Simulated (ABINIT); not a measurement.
NbRh:

```xyz
2
Lattice="2.8420 0.0000 0.0000 0.0000 2.8420 0.0000 0.0000 0.0000 3.8090" Properties=species:S:1:pos:R:3 pbc="T T T"
Rh    1.4210    1.4210    1.9045
Nb    0.0000    0.0000    0.0000
```

| Item | Value |
| --- | --- |
| Program | ABINIT 10.8.3 (patched build) |
| Task | relaxation of cell and atoms |
| Functional | LDA |
| Potentials or basis | JTH PAW LDA v2.0 |
| Cutoff | 435 eV |
| k mesh | 9 × 9 × 7 |
| Occupations | fermi-dirac, width 0.05 eV |
| Spin | no spin polarisation |

At the start: pressure -6.0 GPa; volume 15.38 Å³/atom.

Q: Where does the relaxation end?

A: Over 7 steps the energy falls by 9.5 meV/atom and the volume is 14.99 Å³/atom (-2.5 %); space group P4/mmm (No. 123, to 0.05 Å).

Step by step:
| step | energy change (eV) | largest force (eV/Å) | pressure (GPa) | volume (Å³) |
| --- | --- | --- | --- | --- |
| 1 | 0.0000 | 0.0000 | -6.04 | 30.77 |
| 2 | -0.0152 | 0.0000 | -1.62 | 30.20 |
| 3 | -0.0178 | 0.0000 | 0.38 | 29.96 |
| 4 | -0.0185 | 0.0000 | 0.55 | 29.93 |
| 5 | -0.0190 | 0.0000 | 0.22 | 29.96 |
| 6 | -0.0191 | 0.0000 | 0.04 | 29.98 |
| 7 | -0.0191 | 0.0000 | 0.00 | 29.99 |

Final structure:
```
CELL_PARAMETERS angstrom
2.80154 0.00000 0.00000
0.00000 2.80154 0.00000
0.00000 0.00000 3.82087
ATOMIC_POSITIONS crystal
Rh 0.50000 0.50000 0.50000
Nb 0.00000 0.00000 0.00000
```

The LDA cell relaxation behind this (2 atoms in its input) took 81 s of wall time on one thread of AMD EPYC 9R45 (Zen 5). The command was `abinit run.abi > log 2>&1`. The host was shared, so the time is rough.
